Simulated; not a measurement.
Stress against strain in Sb

```xyz
2
Lattice="2.1506 1.2416 3.7440 -2.1506 1.2416 3.7440 0.0000 -2.4833 3.7440" Properties=species:S:1:pos:R:3 pbc="T T T"
Sb    0.0000    0.0000    2.6242
Sb    0.0000    0.0000    8.6078
```

Atom numbers follow the list: Sb1, Sb2.

The structure is an experimental refinement, used without relaxation.

No spin–orbit coupling, which matters for the heavy atoms here.

These are results of DFT, PBE, all-electron LAPW, scalar-relativistic, not measurements.

Settings: a Γ-centred 9×9×9 k mesh, Fermi–Dirac smearing of 0.05 eV, basis error target 0.5 meV/atom, no spin polarisation.

The strain is applied along the Cartesian axes of the cell as listed (the other components stay zero). Fractional coordinates are held (clamped ions).

σ is the change of stress from the unstrained cell, whose pressure is 3.13 GPa (positive in compression); in σ tension is positive, so slopes are stress–strain coefficients at that pressure. In a metal the k mesh adds noise.

Only quantities that a quadratic follows smoothly over the whole series are listed; rougher ones are left out.

```
εxx = εyy  σzz (GPa)  σxx (GPa)
  -0.0300      -3.48      -5.18
  -0.0100      -1.00      -1.61
   0.0000       0.00       0.00
   0.0100       0.88       1.50
   0.0200       1.66       2.89
   0.0300       2.35       4.15
```

Question: Fit the series and read off the stiffness at zero strain.

Answer: Least-squares fits y = p0 + p1 x + p2 x² to the rows give σzz (GPa): p1 = 96.7, p2 = -630; σxx (GPa): p1 = 156, p2 = -570. So C13 + C23 = 97 GPa and C11 + C12 = 156 GPa, for these axes.

Question: One run, at εxx = εyy = -0.0200, is withheld. Predict its row.

Answer: The fits give -2.19, -3.34; the run gave -2.16, -3.33.

Cost: 7 timed runs behind this (inputs of 2 atoms) took 14 to 35 s of wall time each (median 17 s), on one thread of Intel Xeon 6975P-C (Granite Rapids), where recorded. Launch command of the longest: `dft run input.yaml --threads 1 --pin off --max-ram 2048MiB --backend cpu --events-out ev --progress --plain --runs-dir out`. Some hosts were shared, so the times are rough. The program was a development build.
